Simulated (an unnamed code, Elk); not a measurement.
# Core levels of AgI

```yaml
crystal:
  lattice:
    - [4.58000, 0.00000, 0.00000]
    - [-2.29000, 3.96640, 0.00000]
    - [0.00000, 0.00000, 7.51000]
  atoms:
    - { symbol: Ag, position: [0.33333, 0.66667, 0.00000] }
    - { symbol: Ag, position: [0.66667, 0.33333, 0.50000] }
    - { symbol: I, position: [0.33333, 0.66667, 0.37500] }
    - { symbol: I, position: [0.66667, 0.33333, 0.87500] }
```

Atoms are numbered in the order listed.

The cell is COD entry 1011050, as deposited and not checked against the literature; nothing was relaxed. It is an old determination, and later ones may differ.

These are results of DFT, PBE, all-electron APW+lo, Dirac cores, scalar-relativistic bands in Elk 11.2.3 with local patches, not measurements.

Numerical set-up: a Γ-centred 6×6×3 k mesh, Fermi–Dirac smearing of 0.0136 eV, R·Kmax = 8 on the mean sphere radius, lmax = 10, no spin polarisation; the unnamed code's LAPW agrees with Elk's plain run of this crystal within 0.15 eV in the gap (where the two part, Elk's levels and gaps are left out).

Levels are Kohn–Sham eigenvalues in eV below the valence-band top. Cores are solved by the Dirac equation on point nuclei, without Breit or QED terms; the bands are scalar-relativistic. These are initial-state values: measured binding energies are usually larger (except deep s levels of the heaviest atoms), while splittings and shifts carry over better.

I3 (sphere radius 2.44 bohr, 50.44 e inside): 1s 32955.8, 2s 5085.6, 2p1/2 4771.0, 2p3/2 4472.3, 3s 1022.19, 3p1/2 892.18, 3p3/2 835.96, 3d3/2 607.00, 3d5/2 595.18, 4s 175.03, 4p1/2 129.67, 4p3/2 118.73

Question: List the core levels of Ag1.

Answer: 1s 25311.8, 2s 3722.3, 2p1/2 3458.7, 2p3/2 3283.4, 3s 678.89, 3p1/2 574.07, 3p3/2 543.12, 3d3/2 357.60, 3d5/2 351.37.

Question: What are the spin–orbit splittings of the core shells of Ag1?

Answer: 2p 175.3 eV, 3p 31.0 eV, 3d 6.2 eV.

Shifts from these values (positive: deeper below the valence-band top) under changes of the run:

```
               change  Ag1 1s (eV)  Ag1 3d5/2 (eV)  I3 1s (eV)  I3 4p3/2 (eV)
volume scaled by 0.96        +0.16           +0.17       +0.13          +0.14
volume scaled by 0.99        +0.04           +0.04       +0.03          +0.03
volume scaled by 1.02        -0.07           -0.08       -0.06          -0.07
volume scaled by 1.06        -0.21           -0.23       -0.18          -0.19
volume scaled by 0.94        +0.25           +0.27       +0.20          +0.22
volume scaled by 0.98        +0.08           +0.08       +0.07          +0.07
volume scaled by 1.01        -0.04           -0.04       -0.03          -0.03
volume scaled by 1.04        -0.14           -0.15       -0.12          -0.13
```

Wall time with 4 atoms in the input: unnamed code, 4.2 min, on one thread. The unnamed code was a development build.
